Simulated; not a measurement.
Level of theory: DFT, PBE, PAW with the program's default frozen-core files, scalar-relativistic.

Fixed geometries (conventional cell, sites, source; prototypes and MP cells may be hypothetical) and settings:

LiAlO2: R-3m, a = 2.80 Å, b = 2.80 Å, c = 14.22 Å, α = 90.00°, β = 90.00°, γ = 120.00°; Li 3a (0.000 0.000 0.000), Al 3b (0.333 0.667 0.167), O 6c (0.000 0.000 0.237); COD 9009880, reported; 12×12×12 k mesh, smearing 0.03 eV, no spin
LiF: F-43m, a = 4.37 Å, b = 4.37 Å, c = 4.37 Å, α = 90.00°, β = 90.00°, γ = 90.00°; Li 4a (0.000 0.000 0.000), F 4d (0.250 0.250 0.750); zincblende type, relaxed by us; 16×16×16 k mesh, smearing 0.03 eV, no spin
LiGaO2: R-3m, a = 2.91 Å, b = 2.91 Å, c = 14.47 Å, α = 90.00°, β = 90.00°, γ = 120.00°; Li 3a (0.000 0.000 0.000), Ga 3b (0.667 0.333 0.833), O 6c (0.333 0.667 0.908); COD 1541860, reported; 10×10×10 k mesh, smearing 0.03 eV, no spin
LiH: F-43m, a = 4.29 Å, b = 4.29 Å, c = 4.29 Å, α = 90.00°, β = 90.00°, γ = 90.00°; Li 4a (0.000 0.000 0.000), H 4d (0.250 0.250 0.750); zincblende type, relaxed by us; 13×13×13 k mesh, smearing 0.05 eV, no spin

Semilocal functionals give too small gaps and can close them; gaps under 0.4 eV may also close off the mesh.

The table gives the Bader charge on Li.

```tsv
compound	charge	gap
LiAlO2 (R-3m)	+0.89 e	6.50 eV
LiF (F-43m)	+0.90 e	7.65 eV
LiGaO2 (R-3m)	+0.89 e	4.10 eV
LiH (F-43m)	+0.85 e	4.20 eV
```

Timing: 4 timed runs behind this (inputs of 2 to 4 atoms) took 7.2 to 41 s of wall time each, on one thread of Arm Neoverse V1 or Intel Xeon 6975P-C (Granite Rapids), where recorded. Launch command of the longest: `dft run input.yaml --threads 1 --pin off --max-ram 3072MiB --backend cpu --events-out ev --progress --plain --runs-dir out`. Some hosts were shared, and the program was a development build.
